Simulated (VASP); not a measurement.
Runs of VASP 6.6.1 on Os4Ru3. The cell holds a slab with vacuum, 7 atoms: a = 2.727 Å, b = 2.727 Å, c = 27.901 Å, α = 90.00°, β = 90.00°, γ = 120.00°. 

```tsv
level	potentials or basis	gap on the mesh (eV)	largest force (eV/Å)	work function (eV)
PBEsol	VASP PAW PBE potentials, release 64 (Os, Ru_pv)	none	(b)	5.53
BLYP	VASP PAW PBE potentials, release 64 (Os, Ru_pv)	none	0.82	5.07
PW91	VASP PAW PBE potentials, release 64 (Os, Ru_pv)	none	0.82	(a)
revPBE	VASP PAW PBE potentials, release 64 (Os, Ru_pv)	none	0.81	5.28
LDA	VASP PAW LDA potentials, release 64 (Os, Ru_pv)	none	(c)	5.75
PBE	VASP PAW PBE potentials, release 64 (Os, Ru_pv)	none	0.81	5.41
RPBE	VASP PAW PBE potentials, release 64 (Os, Ru_pv)	none	0.81	5.26
```

Alike in all rows: task work function; no spin polarisation; cell as given; k mesh 8 × 8 × 1; cutoff (eV) 520; smearing fermi-dirac 0.05 eV.

Task: Fill in the values left out.

Result: (a) 5.46; (b) 1.09; (c) 1.32.

Caveats: the PAW data sets were made with another functional, which shifts forces and pressure a little (some runs).

A k mesh can miss the band edges, and the runs leave out spin-orbit coupling on Os, Ru.

A gap of «none» marks a metal or a gap under the smearing width.

Timing: 7 timed runs behind this needed 1.8 to 3.4 min of wall time each (median 1.9 min), on one MPI rank of AMD EPYC 9R45 (Zen 5). Launch command: `mpirun -np 1 vasp_std > vasp.out`. The hosts were shared, so the times are rough.
